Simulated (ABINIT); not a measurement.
# SiRu (Pm-3m) in ABINIT: reference runs

How does SiRu come out in PBE? The cell is run as given and disturbed.

Program: ABINIT 10.8.3 (patched build). These are calculated values, not measurements. Logs are shortened: lines on timing, memory, paths and dates and some standing lists are left out, and cuts for length are marked. The log counts tension as positive stress, the text compression.

## 1. The structure

The structure is cubic, space group Pm-3m (No. 221). The conventional cell has a = 2.916 Å, b = 2.916 Å, c = 2.916 Å, α = 90.00°, β = 90.00°, γ = 90.00°. Ru (site symmetry m-3m) is surrounded by 8 Si at 2.53 Å. Si (site symmetry m-3m) has 8 Ru at 2.53 Å as nearest neighbours.

The cell comes from a database or a generator and needn't be the stable form of this composition.

## 2. Single point, PBE

run.abi

```
# Pseudopotentials
pp_dirpath "./"
pseudos "Ru.GGA_PBE-JTH.xml, Si.GGA_PBE-JTH.xml"

# Structure
structure "poscar:POSCAR"
natom 2

# Plane-wave basis
ecut 408.170794 eV
pawecutdg 30.0

# k points
kptopt 1
ngkpt 9 9 9
nshiftk 1
shiftk 0.0 0.0 0.0

# Exchange and correlation
ixc 11

# Bands and occupations
nband 14
occopt 3
tsmear 0.05 eV

# SCF cycle
nstep 100
tolvrs 1.0e-9

# Output
iomode 3
prtwf 0
prtden 0
prteig 0
prtebands 0
```

POSCAR

```
SiRu
1.0
    2.9161240700      0.0000000000      0.0000000000
    0.0000000000      2.9161240700      0.0000000000
    0.0000000000      0.0000000000      2.9161240700
Ru Si
1 1
Direct
    0.0000000000      0.0000000000      0.0000000000  Ru
    0.5000000000      0.5000000000      0.5000000000  Si
```

Potentials or basis: JTH PAW PBE v2.0.

On the command line:

```console
> abinit run.abi > log 2>&1
```

run.abo:

```text
.Version 10.8.3 of ABINIT
 Symmetries : space group Pm -3 m (#221); Bravais cP (primitive cubic)
================================================================================
 Values of the parameters that define the memory need of the present run
     intxc =       0    ionmov =       0      iscf =      17    lmnmax =      18
     lnmax =       6     mgfft =      20  mpssoang =       3    mqgrid =    3001
     natom =       2  nloc_mem =       2    nspden =       1   nspinor =       1
    nsppol =       1      nsym =      48    n1xccc =       1    ntypat =       2
    occopt =       3   xclevel =       2
       mpw =         474          nfft =        8000          nkpt =          35
 PAW method is used; the additional fine FFT grid is defined by:
   mgfftf=        30    nfftf =     27000
================================================================================
================================================================================

--------------------------------------------------------------------------------
------------- Echo of variables that govern the present computation ------------
--------------------------------------------------------------------------------
 -outvars: echo values of preprocessed input variables --------
            acell      1.0000000000E+00  1.0000000000E+00  1.0000000000E+00 Bohr
              amu      1.01070000E+02  2.80855000E+01
             ecut      1.50000000E+01 Hartree
              ixc          11
         kptrlatt        9    0    0      0    9    0      0    0    9
          kptrlen      4.95960826E+01
            natom           2
            nband          14
            ngfft          20      20      20
          ngfftdg          30      30      30
             nkpt          35
            nstep         100
             nsym          48
           ntypat           2
           occopt           3
        pawecutdg      3.00000000E+01 Hartree
         pawxcdev           0
           prtden           0
        prtebands           0
           prteig           0
            prtwf           0
            rprim      5.5106758415E+00  0.0000000000E+00  0.0000000000E+00
                       0.0000000000E+00  5.5106758415E+00  0.0000000000E+00
                       0.0000000000E+00  0.0000000000E+00  5.5106758415E+00
          spgroup         221
           tolvrs      1.00000000E-09
           tsmear      1.83746611E-03 Hartree
            typat      1  2
           useylm           1
           xangst      0.0000000000E+00  0.0000000000E+00  0.0000000000E+00
                       1.4580620350E+00  1.4580620350E+00  1.4580620350E+00
            xcart      0.0000000000E+00  0.0000000000E+00  0.0000000000E+00
                       2.7553379207E+00  2.7553379207E+00  2.7553379207E+00
             xred      0.0000000000E+00  0.0000000000E+00  0.0000000000E+00
                       5.0000000000E-01  5.0000000000E-01  5.0000000000E-01
            znucl       44.00000   14.00000

================================================================================

 chkinp: Checking input parameters for consistency.

================================================================================
== DATASET  1 ==================================================================

--- !DatasetInfo
iteration_state: {dtset: 1, }
dimensions: {natom: 2, nkpt: 35, mband: 14, nsppol: 1, nspinor: 1, nspden: 1, mpw: 474, }
cutoff_energies: {ecut:  15.0, pawecutdg:  30.0, }
electrons: {nelect:   2.00000000E+01, charge:   0.00000000E+00, occopt:   3.00000000E+00, tsmear:   1.83746611E-03, }
meta: {optdriver: 0, ionmov: 0, optcell: 0, iscf: 17, paral_kgb: 0, }
...

 Exchange-correlation functional for the present dataset will be:
  GGA: Perdew-Burke-Ernzerhof functional - ixc=11
  J.P.Perdew, K.Burke, M.Ernzerhof, PRL 77, 3865 (1996)

 Real(R)+Recip(G) space primitive vectors, cartesian coordinates (Bohr,Bohr^-1):
 R(1)=  5.5106758  0.0000000  0.0000000  G(1)=  0.1814659  0.0000000  0.0000000
 R(2)=  0.0000000  5.5106758  0.0000000  G(2)=  0.0000000  0.1814659  0.0000000
 R(3)=  0.0000000  0.0000000  5.5106758  G(3)=  0.0000000  0.0000000  0.1814659
 Unit cell volume ucvol=  1.6734571E+02 bohr^3
 Angles (23,13,12)=  9.00000000E+01  9.00000000E+01  9.00000000E+01 degrees

 Coarse grid specifications (used for wave-functions):

 getcut: wavevector=  0.0000  0.0000  0.0000  ngfft=  20  20  20
         ecut(hartree)=     15.000   => boxcut(ratio)=   2.08168

 Fine grid specifications (used for densities):

 getcut: wavevector=  0.0000  0.0000  0.0000  ngfft=  30  30  30
         ecut(hartree)=     30.000   => boxcut(ratio)=   2.20796

 getcut : COMMENT -
  Note that boxcut > 2.2 ; recall that boxcut=Gcut(box)/Gcut(sphere) = 2
  is sufficient for exact treatment of convolution.
  Such a large boxcut is a waste : you could raise ecut
  e.g. ecut=   36.563060 Hartrees makes boxcut=2

--- Pseudopotential description ------------------------------------------------
- pspini: atom type   1  psp file is ./Ru.GGA_PBE-JTH.xml
 Pseudopotential format is: paw10
 basis_size (lnmax)=  6 (lmn_size= 18), orbitals=   0   0   1   1   2   2
 Spheres core radius: rc_sph= 2.21046734
 Shapefunction is SIN type: shapef(r)=[sin(pi*r/rshp)/(pi*r/rshp)]**2
 Radius for shape functions =  2.00219127
 Compensation charge density is not taken into account in XC energy/potential

- pspini: atom type   2  psp file is ./Si.GGA_PBE-JTH.xml
 Pseudopotential format is: paw10
 basis_size (lnmax)=  4 (lmn_size=  8), orbitals=   0   0   1   1
 Spheres core radius: rc_sph= 1.90944987
 Shapefunction is BESSEL type: shapef(r,l)=aa(1,l)*jl(q(1,l)*r)+aa(2,l)*jl(q(2,l)*r)
 Radius for shape functions =  1.60149249
 Compensation charge density is not taken into account in XC energy/potential

   7.37826634E+02                                ecore*ucvol(ha*bohr**3)
--------------------------------------------------------------------------------

================================================================================

--- !BeginCycle
iteration_state: {dtset: 1, }
solver: {iscf: 17, nstep: 100, nline: 4, wfoptalg: 10, }
tolerances: {tolvrs: 1.00E-09, }
...

     iter   Etot(hartree)      deltaE(h)  residm     nres2
 ETOT  1  -97.480420405148    -9.748E+01 1.193E+01 9.790E+00
 ETOT  2  -99.741475754334    -2.261E+00 1.176E-01 3.596E+00
 ETOT  3  -99.727686053677     1.379E-02 8.992E-02 9.022E-01
 ETOT  4  -99.724261736484     3.424E-03 2.855E-02 1.782E-01
 ETOT  5  -99.724059882464     2.019E-04 1.214E-02 3.213E-02
 ETOT  6  -99.724183768451    -1.239E-04 1.306E-02 4.166E-03
 ETOT  7  -99.724409934788    -2.262E-04 1.041E-02 2.133E-03
 ETOT  8  -99.724540965315    -1.310E-04 2.736E-03 2.100E-03
 ETOT  9  -99.724576818586    -3.585E-05 1.308E-03 2.652E-04
 ETOT 10  -99.724602391175    -2.557E-05 3.130E-04 3.528E-04
 ETOT 11  -99.724616396424    -1.401E-05 1.469E-04 4.957E-04
 ETOT 12  -99.724622901319    -6.505E-06 1.253E-04 4.507E-04
 ETOT 13  -99.724626817735    -3.916E-06 5.547E-05 3.785E-04
 ETOT 14  -99.724628391716    -1.574E-06 4.860E-05 2.423E-04
 ETOT 15  -99.724629390231    -9.985E-07 2.026E-05 1.741E-04
 ETOT 16  -99.724629348644     4.159E-08 2.082E-05 6.558E-06
 ETOT 17  -99.724630081822    -7.332E-07 6.691E-06 9.795E-06
 ETOT 18  -99.724630503427    -4.216E-07 8.527E-06 5.955E-06
 ETOT 19  -99.724630756168    -2.527E-07 2.484E-06 7.998E-06
 ETOT 20  -99.724630906417    -1.502E-07 3.447E-06 5.982E-06
 ETOT 21  -99.724631031749    -1.253E-07 1.641E-06 1.298E-05
 ETOT 22  -99.724631092776    -6.103E-08 1.882E-06 7.111E-06
 ETOT 23  -99.724631108433    -1.566E-08 1.758E-06 2.253E-07
 ETOT 24  -99.724631143826    -3.539E-08 2.222E-06 1.276E-07
 ETOT 25  -99.724631157805    -1.398E-08 1.603E-06 1.233E-08
 ETOT 26  -99.724631170177    -1.237E-08 2.231E-06 3.006E-08
 ETOT 27  -99.724631178354    -8.177E-09 1.606E-06 3.832E-09
 ETOT 28  -99.724631183907    -5.553E-09 2.245E-06 8.823E-10

 At SCF step   28       nres2   =  8.82E-10 < tolvrs=  1.00E-09 =>converged.

 Cartesian components of stress tensor (hartree/bohr^3)
  sigma(1 1)= -1.96282632E-04  sigma(3 2)=  0.00000000E+00
  sigma(2 2)= -1.96282632E-04  sigma(3 1)=  0.00000000E+00
  sigma(3 3)= -1.96282632E-04  sigma(2 1)=  0.00000000E+00

--- !ResultsGS
iteration_state: {dtset: 1, }
comment   : Summary of ground state results
lattice_vectors:
- [  5.5106758,   0.0000000,   0.0000000, ]
- [  0.0000000,   5.5106758,   0.0000000, ]
- [  0.0000000,   0.0000000,   5.5106758, ]
lattice_lengths: [   5.51068,    5.51068,    5.51068, ]
lattice_angles: [ 90.000,  90.000,  90.000, ] # degrees, (23, 13, 12)
lattice_volume:   1.6734571E+02
convergence: {deltae: -5.553E-09, res2:  8.823E-10, residm:  2.245E-06, diffor: null, }
etotal    :  -9.97246312E+01
entropy   :   0.00000000E+00
fermie    :   5.13117753E-01
cartesian_stress_tensor: # hartree/bohr^3
- [ -1.96282632E-04,   0.00000000E+00,   0.00000000E+00, ]
- [  0.00000000E+00,  -1.96282632E-04,   0.00000000E+00, ]
- [  0.00000000E+00,   0.00000000E+00,  -1.96282632E-04, ]
pressure_GPa:   5.7748E+00
xred      :
- [  0.0000E+00,   0.0000E+00,   0.0000E+00, Ru]
- [  5.0000E-01,   5.0000E-01,   5.0000E-01, Si]
cartesian_forces: # hartree/bohr
- [ -0.00000000E+00,  -0.00000000E+00,  -0.00000000E+00, ]
- [ -0.00000000E+00,  -0.00000000E+00,  -0.00000000E+00, ]
force_length_stats: {min:   0.00000000E+00, max:   0.00000000E+00, mean:   0.00000000E+00, }
...

 Integrated electronic density in atomic spheres:
 ------------------------------------------------
 Atom  Sphere_radius  Integrated_density
    1        2.21047         13.82000703
    2        1.90945          1.54845801

================================================================================

 ----iterations are completed or convergence reached----

 Mean square residual over all n,k,spin=   53.364E-10; max=  22.450E-07
 reduced coordinates (array xred) for    2 atoms
       0.000000000000      0.000000000000      0.000000000000
       0.500000000000      0.500000000000      0.500000000000
 rms dE/dt=  0.0000E+00; max dE/dt=  0.0000E+00; dE/dt below (all hartree)
    1       0.000000000000      0.000000000000      0.000000000000
    2       0.000000000000      0.000000000000      0.000000000000

 cartesian coordinates (angstrom) at end:
    1      0.00000000000000     0.00000000000000     0.00000000000000
    2      1.45806203500000     1.45806203500000     1.45806203500000

 cartesian forces (hartree/bohr) at end:
    1     -0.00000000000000    -0.00000000000000    -0.00000000000000
    2     -0.00000000000000    -0.00000000000000    -0.00000000000000
 frms,max,avg= 0.0000000E+00 0.0000000E+00   0.000E+00  0.000E+00  0.000E+00 h/b

 cartesian forces (eV/Angstrom) at end:
    1     -0.00000000000000    -0.00000000000000    -0.00000000000000
    2     -0.00000000000000    -0.00000000000000    -0.00000000000000
 frms,max,avg= 0.0000000E+00 0.0000000E+00   0.000E+00  0.000E+00  0.000E+00 e/A
 length scales=  1.000000000000  1.000000000000  1.000000000000 bohr
              =  0.529177210544  0.529177210544  0.529177210544 angstroms
 Fermi (or HOMO) energy (hartree) =   0.51312   Average Vxc (hartree)=  -0.47163
 Eigenvalues (hartree) for nkpt=  35  k points:
 kpt#   1, nband= 14, wtk=  0.00137, kpt=  0.0000  0.0000  0.0000 (reduced coord)
  -2.17024   -1.06560   -1.06560   -1.06560    0.02429    0.32080    0.32080    0.47673
   0.47673    0.47673    0.60746    0.60746    0.60746    0.86021
      occupation numbers for kpt#   1
   2.00000    2.00000    2.00000    2.00000    2.00000    2.00000    2.00000    2.00000
   2.00000    2.00000    0.00000    0.00000    0.00000    0.00000
 prteigrs : prtvol=0 or 1, do not print more k-points.

--- !EnergyTerms
iteration_state     : {dtset: 1, }
comment             : Components of total free energy in Hartree
kinetic             :  1.33896794704252E+01
hartree             :  2.02977410819216E+01
xc                  : -6.41060529288561E+00
Ewald energy        : -7.93362505559258E+01
psp_core            :  4.40899628975137E+00
local_psp           : -6.03850584686149E+01
PAW spherical_terms :  8.31097760426636E+00
internal            : -9.97245198710617E+01
'-kT*entropy'       : -1.16670360554944E-04
total_energy        : -9.97246365414223E+01
total_energy_eV     : -2.71364560316871E+03
...

--- !EnergyTermsDC
iteration_state     : {dtset: 1, }
comment             : '"Double-counting" decomposition of free energy'
band_energy         : -6.67597498901331E+00
Ewald energy        : -7.93362505559258E+01
psp_core            :  4.40899628975137E+00
xc_dc               : -1.97514466556479E+01
PAW spherical_terms :  1.63016139728870E+00
internal            : -9.97245145135469E+01
'-kT*entropy'       : -1.16670360554944E-04
total_energy_dc     : -9.97246311839074E+01
total_energy_dc_eV  : -2.71364545738331E+03
...

--- !EnergyTermsWithPAWCore
iteration_state     : {dtset: 1, }
comment             : 'Components of total free energy, including PAW core contributions'
Total energy        : -4.82117143562894E+03
Total energy DC     : -4.82117143027142E+03
Total energy (eV)   : -1.31190758092990E+05
Total energy DC (eV): -1.31190757947204E+05
...

 Cartesian components of stress tensor (hartree/bohr^3)
  sigma(1 1)= -1.96282632E-04  sigma(3 2)=  0.00000000E+00
  sigma(2 2)= -1.96282632E-04  sigma(3 1)=  0.00000000E+00
  sigma(3 3)= -1.96282632E-04  sigma(2 1)=  0.00000000E+00

-Cartesian components of stress tensor (GPa)         [Pressure=  5.7748E+00 GPa]
- sigma(1 1)= -5.77483441E+00  sigma(3 2)=  0.00000000E+00
- sigma(2 2)= -5.77483441E+00  sigma(3 1)=  0.00000000E+00
- sigma(3 3)= -5.77483441E+00  sigma(2 1)=  0.00000000E+00

== END DATASET(S) ==============================================================
================================================================================

 -outvars: echo values of variables after computation  --------
            acell      1.0000000000E+00  1.0000000000E+00  1.0000000000E+00 Bohr
           etotal     -9.9724631184E+01
            fcart     -0.0000000000E+00 -0.0000000000E+00 -0.0000000000E+00
                      -0.0000000000E+00 -0.0000000000E+00 -0.0000000000E+00
            rprim      5.5106758415E+00  0.0000000000E+00  0.0000000000E+00
                       0.0000000000E+00  5.5106758415E+00  0.0000000000E+00
                       0.0000000000E+00  0.0000000000E+00  5.5106758415E+00
           strten     -1.9628263220E-04 -1.9628263220E-04 -1.9628263220E-04
                       0.0000000000E+00  0.0000000000E+00  0.0000000000E+00
           xangst      0.0000000000E+00  0.0000000000E+00  0.0000000000E+00
                       1.4580620350E+00  1.4580620350E+00  1.4580620350E+00
             xred      0.0000000000E+00  0.0000000000E+00  0.0000000000E+00
                       5.0000000000E-01  5.0000000000E-01  5.0000000000E-01
 Calculation completed.
```

It took 13 s on 1 thread of Intel Xeon 6975P-C (Granite Rapids), shared host; peak memory 0.1 GiB.

What came out:

```
Free energy                                           : -2713.6455 eV
Pressure                                              : 5.8 GPa
Band gap on the k mesh                                : none (metal or under the smearing width)
Valence electrons inside the program's atomic spheres : Ru 13.82; Si 1.55
```

Levels at points of the mesh, in eV from the Fermi level:
```csv
k point,band 7,band 8,band 9,band 10,band 11,band 12,band 13,band 14
"(0.00, 0.00, 0.00)",-5.23,-0.99,-0.99,-0.99,2.57,2.57,2.57,9.44
```

[end of part 1 of 2]
